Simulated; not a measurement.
**SnP: stress in a strained cell**

SnP is deformed so: equal xx and yy strain of +1 %. What stress and forces result, by LAPW, PAW and all-electron datasets made for the crystal?

Computed with an electronic-structure code (DFT PBEsol, scalar-relativistic, unless a step's input says otherwise).

**1. The system as given**

Symmetry: I4mm, No. 107, tetragonal system. Conventional cell: a = 3.831 Å, b = 3.831 Å, c = 5.963 Å, α = 90.00°, β = 90.00°, γ = 90.00°. Sn (site symmetry 4mm) has 5 P at 2.55 to 2.74 Å as nearest neighbours. P (site symmetry 4mm) is surrounded by 5 Sn at 2.55 to 2.74 Å.

Structure file:

```
CELL_PARAMETERS angstrom
-1.91550 1.91550 2.98150
1.91550 -1.91550 2.98150
1.91550 1.91550 -2.98150
ATOMIC_POSITIONS crystal
Sn 0.00000 0.00000 0.00000
P 0.42800 0.42800 0.00000
```

Atoms are numbered in the order of the input: Sn1, P2.

**2. The deformed structure**

Space group I4mm before, I4mm after.

**3. Full-potential LAPW**

input.yaml

```yaml
crystal:
  lattice:
    - [-1.934655, 1.934655, 2.9815]
    - [1.934655, -1.934655, 2.9815]
    - [1.934655, 1.934655, -2.9815]
  atoms:
    - { symbol: Sn, position: [0.0, 0.0, 0.0] }
    - { symbol: P, position: [0.428, 0.428, 0.0] }
kpoints:
  mp_grid: { grid: [13, 13, 13] }
  band_path:
    path:
      - [0.0, 0.0, 0.0]
      - [0.0, 0.0, 0.5]
      - [0.25, 0.25, 0.25]
      - [0.0, 0.5, 0.0]
      - [0.0, 0.0, 0.0]
      - [0.5, 0.5, -0.5]
      - [0.3552634116, 0.6447365884, -0.3552634116]
      - [-0.3552634116, 0.3552634116, 0.3552634116]
      - [0.0, 0.0, 0.0]
    npoints: 5
scf:
  occupations: { method: fermi_dirac, width: 0.05 }
hamiltonian:
  xc: pbesol
  pseudopotentials: { kind: all_electron, lapw: { basis_error: 0.0005 } }
output:
  forces: true
  stress: true
  eigenvalues: true
```

On the command line:

```bash
> dft run input.yaml --threads 1 --pin off --max-ram 3072MiB --backend cpu --events-out ev --progress --plain --runs-dir out
```

What it wrote:

```text
LAPW: plane waves up to 8.281 Å⁻¹, error target 5.0e-4 eV per atom; small_component_spin mean_spin; P in spheres of 1.119 Å, 13 of its electrons in bands, Dirac shells []; Sn in spheres of 1.433 Å, 22 of its electrons in bands, Dirac shells []
Engine: dft
Pseudopotentials: kind: all_electron
Pseudopotential: Sn, LAPW, valence charge 22, Koelling and Harmon's equation, gaussian nucleus
Pseudopotential: P, LAPW, valence charge 13, Koelling and Harmon's equation, gaussian nucleus
Functional definition: PBEsol
  exchange = pbesol_x
  correlation = pbesol_c
Crystal: 2 atoms, lattice volume = 44.638 Å³
Basis set: ecut = 261.2773208696813 eV, 443 PW (Γ), exchange–correlation at level 2
Bands: 22, of which v1, the nominal top of the filled ones, is band 18 counted from 1 (17 counted from 0)
Symmetry: 8 space group operations
Space group: I4mm (ITA 107), of the structure as read, at distance tolerance 3.5e-5 Å
k-points: 196 of 2197 (time reversal used)
Non-local potential: Sn, projectors of the file, none
Non-local potential: P, projectors of the file, none
Initial density: superposition of atomic densities (chi_scale 0.1, normalization cell, long waves kept (reshape's long-wave potential 0.00 eV rms))
Initial wavefunctions: plane waves of lowest kinetic energy (no species holds an atomic orbital)
Functional: x = pbesol(κ = 0.804, μ = 0.12345679012345678), c = pbesol(β = 0.046)
iter 1 solved again at ethr=1.64e-3 eV; its pass at ethr=1.00e-1 eV (dr2=5.73e-1 eV) is discarded
SCF iter   1: F=—  HF=-177308.660212 eV  |F-HF|=—  |Δ(HF+E_count)|=         —  Δρ=2.72e-2  dr2=5.74e-1  ethr=1.64e-3  ⟨swp⟩=2.0  Hψ=28450  notcnv=0
preconditioner: auto → Kerker (q_TF=auto, 2.620 Å⁻¹)  [metal: Δε(μ)=0.027 eV  Ē_g=17.849 eV  σ=0.050 eV  W_gap=0.13  n_scr=14 (ndim 8)  ℏωp=24.2 eV  f_vac=0.000  D(μ)=0.51/eV (n_scr^D=0)]
SCF iter   2: F=—  HF=-177308.514060 eV  |F-HF|=—  |Δ(HF+E_count)|=   1.46e-1  Δρ=1.60e-2  dr2=1.83e-1  ethr=1.64e-3  ⟨swp⟩=2.0  Hψ=12544  notcnv=0
SCF iter   3: F=—  HF=-177308.475404 eV  |F-HF|=—  |Δ(HF+E_count)|=   3.87e-2  Δρ=6.73e-3  dr2=3.31e-2  ethr=5.22e-4  ⟨swp⟩=2.0  Hψ=12544  notcnv=0
iter 4 solved again at ethr=3.53e-6 eV; its pass at ethr=9.47e-5 eV (dr2=1.23e-3 eV) is discarded
SCF iter   4: F=—  HF=-177308.471653 eV  |F-HF|=—  |Δ(HF+E_count)|=         —  Δρ=1.52e-3  dr2=1.23e-3  ethr=3.53e-6  ⟨swp⟩=2.0  Hψ=21292  notcnv=0
the basis was enlarged: its passes take 170.4 KiB over the memory plan, 1 of 1 planned eigensolver slots
SCF iter   5: F=—  HF=-177308.470078 eV  |F-HF|=—  |Δ(HF+E_count)|=   1.57e-3  Δρ=5.64e-4  dr2=1.39e-4  ethr=3.50e-6  ⟨swp⟩=2.0  Hψ=11690  notcnv=0
SCF iter   6: F=—  HF=-177308.470149 eV  |F-HF|=—  |Δ(HF+E_count)|=   7.05e-5  Δρ=2.16e-4  dr2=2.56e-5  ethr=3.96e-7  ⟨swp⟩=2.5  Hψ=11812  notcnv=0
SCF iter   7: F=—  HF=-177308.470163 eV  |F-HF|=—  |Δ(HF+E_count)|=   1.40e-5  Δρ=4.94e-5  dr2=1.92e-6  ethr=7.31e-8  ⟨swp⟩=3.0  Hψ=12406  notcnv=0
SCF iter   8: F=—  HF=-177308.470163 eV  |F-HF|=—  |Δ(HF+E_count)|=   2.25e-7  Δρ=1.90e-5  dr2=2.84e-7  ethr=5.48e-9  ⟨swp⟩=2.5  Hψ=11838  notcnv=0
SCF iter   9: F=-177308.470163 eV  HF=-177308.470163 eV  |F-HF|=3.10e-8  |Δ(HF+E_count)|=   5.88e-8  Δρ=6.46e-6  dr2=2.60e-8  ethr=8.10e-10  ⟨swp⟩=2.0  Hψ=11690  notcnv=0
SCF 1 converged in 9 iterations: F = -177308.470163 eV  dr2 = 2.60e-8
NSCF: frozen V_eff on 41 k-points
SCF converged after 9 iterations
Free energy (F): -177308.470163 eV
Harris-Foulkes:  -177308.470163 eV  (|F-HF|=3.10e-8)
Internal energy: -177308.466300 eV  (E = F + TS)
E sigma→0 (E₀):  -177308.468232 eV
Entropy (-TS):   -0.003863 eV (-1.931 meV/atom)
Fermi energy:    11.825056 eV
--- Per-component energies (eV) ---
  E_band       = -1666.348720
  E_kinetic    = 186014.259864
  E_xc         = -5037.624613
  E_electrostatic = -358285.101552  (all electrons and nuclei)
  E_smearing   = -0.003863  (= −TS)
  E_closure    = 0.000000  (closes the sum)
  E_atoms      = -177298.401755  (free atoms, spherical and without spin; not in F)
  Σ components = -177308.470163   (vs F -177308.470163, Δ=0.00e0)
  Basis errors (estimates in eV, not in F): energy 2.2e-4 per atom: plane waves 1.9e-4 (1.1e-4 summed), levels above the bands 7.6e-60, relativity 3.1e-9, radial functions 2.1e-5, core shells 2.1e-8; eigenvalues (radial functions only) 4.1e-7; not estimated: angular momenta, meshes, grids; target (lapw.basis_error) 5.0e-4; muffin-tin radii P 1.119 Å, Sn 1.433 Å
--- Forces (eV/Å), atoms counted from 1 ---
  atom   1  Sn    -0.00000000     0.00000000    -0.40793429
  atom   2  P      0.00000000    -0.00000000     0.40792672
  max |Σ_I F_I| component: 7.57e-6 eV/Å
--- Stress (GPa, compression-positive) ---
       -3.278219       0.000000      -0.000000
        0.000000      -3.278219       0.000000
       -0.000000       0.000000       1.978225
  P = ⅓ Tr σ = -1.5261 GPa (-15.261 kbar)
--- Band table (eV; the first three rows and the last of 196) ---
  k-point 0: bands = ["-156.2398", "-117.4061", "-106.9932", "-106.9932", "-106.9726", "-73.2462", "-73.2462", "-73.2347", "-9.6059", "-9.5938", "-9.5864", "-9.5723", "-9.5723", "-1.1849", "9.8852", "10.4924", "10.4924", "10.7359", "16.1590", "16.3776", "16.3776", "17.1827"]
  k-point 1: bands = ["-156.2398", "-117.4061", "-106.9932", "-106.9932", "-106.9726", "-73.2463", "-73.2463", "-73.2347", "-9.6050", "-9.5907", "-9.5884", "-9.5733", "-9.5705", "-1.0797", "8.8450", "10.2927", "10.5412", "11.7145", "15.7806", "16.0445", "16.5118", "17.4830"]
  k-point 2: bands = ["-156.2398", "-117.4061", "-106.9932", "-106.9932", "-106.9726", "-73.2463", "-73.2463", "-73.2348", "-9.6047", "-9.5924", "-9.5820", "-9.5761", "-9.5656", "-0.7660", "7.7719", "9.8038", "10.0496", "13.0300", "14.7617", "15.4199", "16.3553", "17.9957"]
  k-point 195: bands = ["-156.2398", "-117.4061", "-106.9932", "-106.9932", "-106.9726", "-73.2463", "-73.2463", "-73.2349", "-9.6445", "-9.6042", "-9.5761", "-9.5388", "-9.5379", "1.3783", "4.6653", "7.7105", "8.7606", "9.4219", "14.8243", "19.1760", "19.4990", "19.7636"]
```

Wall time 41 s (1 thread of Intel Xeon 6975P-C (Granite Rapids), shared host); peak memory 0.58 GiB.

In short: pressure -1.53 GPa; no gap; largest force 0.408 eV/Å.

**4. PAW with frozen cores**

input.yaml

```yaml
crystal:
  lattice:
    - [-1.934655, 1.934655, 2.9815]
    - [1.934655, -1.934655, 2.9815]
    - [1.934655, 1.934655, -2.9815]
  atoms:
    - { symbol: Sn, position: [0.0, 0.0, 0.0] }
    - { symbol: P, position: [0.428, 0.428, 0.0] }
kpoints:
  mp_grid: { grid: [13, 13, 13] }
scf:
  occupations: { method: fermi_dirac, width: 0.05 }
hamiltonian:
  xc: pbesol
  pseudopotentials: { kind: paw }
output:
  forces: true
  stress: true
  eigenvalues: true
  efg: { contact_densities: true }
```

On the command line:

```bash
> dft run input.yaml --threads 1 --pin off --max-ram 3072MiB --backend cpu --events-out ev --progress --plain --runs-dir out
```

What it wrote:

```text
Sn: output.efg is read without spin–orbit coupling, which moves field gradients at and beside such atoms by some per cent and up to a factor of two; PAW files take it under magnetization.noncollinear and magnetization.spin_orbit
[... 1 set-up line as earlier in the session ...]
Pseudopotentials: kind: paw
Pseudopotential: Sn, paw, valence charge 14, recommended cutoff 420 eV (normal)
Pseudopotential: P, paw, valence charge 5, recommended cutoff 420 eV (normal)
[... 3 set-up lines as earlier in the session ...]
Crystal: 2 atoms, lattice volume = 44.638 Å³
Basis set: ecut = 420 eV, 901 PW (Γ), exchange–correlation on 60×60×60 points (8 copies of the dense FFT grid, shifted against one another)
Bands: 14, of which v1, the nominal top of the filled ones, is band 10 counted from 1 (9 counted from 0)
[... 2 set-up lines as earlier in the session ...]
k-points: 196 of 2197 (time reversal used)
Non-local potential: Sn, projectors of the file, l = 0: 2, l = 1: 2, l = 2: 2, l = 3: 2
Non-local potential: P, projectors of the file, l = 0: 2, l = 1: 2, l = 2: 2
PAW form: soft (Blöchl's): semilocal exchange-correlation on the pseudo side does not see the compensation charge
PAW frozen core: Sn, regenerated for the run's functional, and the local potential with it (the file was generated under x = pbe(κ = 0.804, μ = 0.2195149727645171), c = pbe(β = 0.06672455060314922))
PAW frozen core: P, regenerated for the run's functional, and the local potential with it (the file was generated under x = pbe(κ = 0.804, μ = 0.2195149727645171), c = pbe(β = 0.06672455060314922))
PAW one-centre angular grid: Sn, 590 points (default); XC on 64 Gauss nodes
PAW one-centre angular grid: P, 110 points (default); XC on 64 Gauss nodes
Initial density: superposition of atomic densities (neutral atoms: chi_scale 0, normalization atom), corrected by the library's trained network
Initial wavefunctions: pseudopotential atomic-orbital guess
[... 1 set-up line as earlier in the session ...]
SCF iter   1: F=—  HF=-6689.920154 eV  |F-HF|=—  |Δ(HF+E_count)|=         —  Δρ=4.57e-3  dr2=1.60e-2  ethr=1.77e-3  ⟨swp⟩=6.3  Hψ=17576  notcnv=0
preconditioner: auto → Kerker (q_TF=auto, 2.366 Å⁻¹)  [metal: Δε(μ)=0.078 eV  Ē_g=18.249 eV  σ=0.050 eV  W_gap=0.36  n_scr=14 (ndim 8)  ℏωp=24.2 eV  f_vac=0.000  D(μ)=0.43/eV (n_scr^D=0)]
SCF iter   2: F=—  HF=-6689.915244 eV  |F-HF|=—  |Δ(HF+E_count)|=   4.91e-3  Δρ=2.58e-3  dr2=4.69e-3  ethr=8.42e-5  ⟨swp⟩=2.0  Hψ=4865  notcnv=0
SCF iter   3: F=—  HF=-6689.913886 eV  |F-HF|=—  |Δ(HF+E_count)|=   1.36e-3  Δρ=7.61e-4  dr2=1.52e-4  ethr=2.47e-5  ⟨swp⟩=3.0  Hψ=4789  notcnv=0
SCF iter   4: F=—  HF=-6689.913807 eV  |F-HF|=—  |Δ(HF+E_count)|=   7.86e-5  Δρ=3.25e-4  dr2=3.32e-5  ethr=7.98e-7  ⟨swp⟩=2.0  Hψ=4412  notcnv=0
SCF iter   5: F=—  HF=-6689.913811 eV  |F-HF|=—  |Δ(HF+E_count)|=   3.90e-6  Δρ=1.06e-4  dr2=4.52e-6  ethr=1.75e-7  ⟨swp⟩=2.0  Hψ=4387  notcnv=0
SCF iter   6: F=—  HF=-6689.913810 eV  |F-HF|=—  |Δ(HF+E_count)|=   1.27e-6  Δρ=2.53e-5  dr2=3.46e-7  ethr=2.38e-8  ⟨swp⟩=2.2  Hψ=4524  notcnv=0
SCF iter   7: F=-6689.913810 eV  HF=-6689.913810 eV  |F-HF|=3.90e-9  |Δ(HF+E_count)|=   3.62e-8  Δρ=3.78e-6  dr2=7.36e-9  ethr=5.26e-10  ⟨swp⟩=6.8  Hψ=13684  notcnv=0
SCF 1 converged in 7 iterations: F = -6689.913810 eV  dr2 = 7.36e-9
SCF converged after 7 iterations
Free energy (F): -6689.913810 eV
Harris-Foulkes:  -6689.913810 eV  (|F-HF|=3.90e-9)
Internal energy: -6689.909949 eV  (E = F + TS)
E sigma→0 (E₀):  -6689.911879 eV
Entropy (-TS):   -0.003861 eV (-1.931 meV/atom)
Fermi energy:    9.590407 eV
--- Per-component energies (eV) ---
  E_band       = -80.133141
  E_kinetic    = 256.415948
  E_local      = -995.800673  (includes V_loc(G=0)·N_el)
  E_nonlocal   = 3.817771
  E_hartree    = 588.091628
  E_xc         = -439.875440
  E_vxc        = -157.209661  (∫ρ·V_xc dr)
  E_paw        = -4620.020408  (= ΣΔE_a)
  E_vpaw       = -363.543168  (= ΣTr[D̂ρ^β])
  E_aug_tail   = 0.000003  (compensation charges beyond the density's cutoff)
  E_ewald      = -1482.869714
  E_core_change = 0.330936  (= ΣΔE_core)
  E_smearing   = -0.003861  (= −TS)
  E_closure    = 0.000000  (closes the sum)
  Σ components = -6689.913810   (vs F -6689.913810, Δ=0.00e0)
--- Forces (eV/Å), atoms counted from 1 ---
  atom   1  Sn    -0.00000000     0.00000000    -0.40979505
  atom   2  P      0.00000000    -0.00000000     0.40978818
  max |Σ_I F_I| component: 6.87e-6 eV/Å
--- Stress (GPa, compression-positive) ---
       -3.283804       0.000000      -0.000000
        0.000000      -3.283804       0.000000
       -0.000000       0.000000       1.990146
  P = ⅓ Tr σ = -1.5258 GPa (-15.258 kbar)
--- PAW observables at the nuclei: V_zz in 10²¹ V/m², potentials from the cell's mean, atoms counted from 1 ---
  atom   1  Sn V_zz =    -7.101725   η = 0.0000   by run symmetry: allowed
            electrostatic potential = -8172.579506 V   contact ρ = 1234610.315798 e/Å³
  atom   2  P  V_zz =    -2.272380   η = 0.0000   by run symmetry: allowed
            electrostatic potential = -1496.960785 V   contact ρ = 15967.769917 e/Å³
--- Band table (eV; the first three rows and the last of 196) ---
  k-point 0: bands = ["-11.8385", "-11.8285", "-11.8207", "-11.8056", "-11.8056", "-3.4193", "7.6518", "8.2579", "8.2579", "8.5014", "13.9241", "14.1419", "14.1419", "14.9478"]
  k-point 1: bands = ["-11.8377", "-11.8253", "-11.8227", "-11.8067", "-11.8038", "-3.3141", "6.6111", "8.0584", "8.3068", "9.4805", "13.5457", "13.8089", "14.2764", "15.2487"]
  k-point 2: bands = ["-11.8377", "-11.8264", "-11.8166", "-11.8095", "-11.7989", "-3.0005", "5.5378", "7.5692", "7.8151", "10.7957", "12.5270", "13.1845", "14.1205", "15.7619"]
  k-point 195: bands = ["-11.8771", "-11.8389", "-11.8104", "-11.7721", "-11.7712", "-0.8562", "2.4291", "5.4762", "6.5258", "7.1876", "12.5894", "16.9414", "17.2644", "17.5301"]
```

Wall time 7.4 s (1 thread of Intel Xeon 6975P-C (Granite Rapids), shared host); peak memory 0.54 GiB.

Result: pressure -1.53 GPa; no gap; largest force 0.410 eV/Å; Vzz Sn1 -7.10 (η = 0.00), P2 -2.27 (η = 0.00) (10²¹ V/m²).

[end of part 1 of 2]
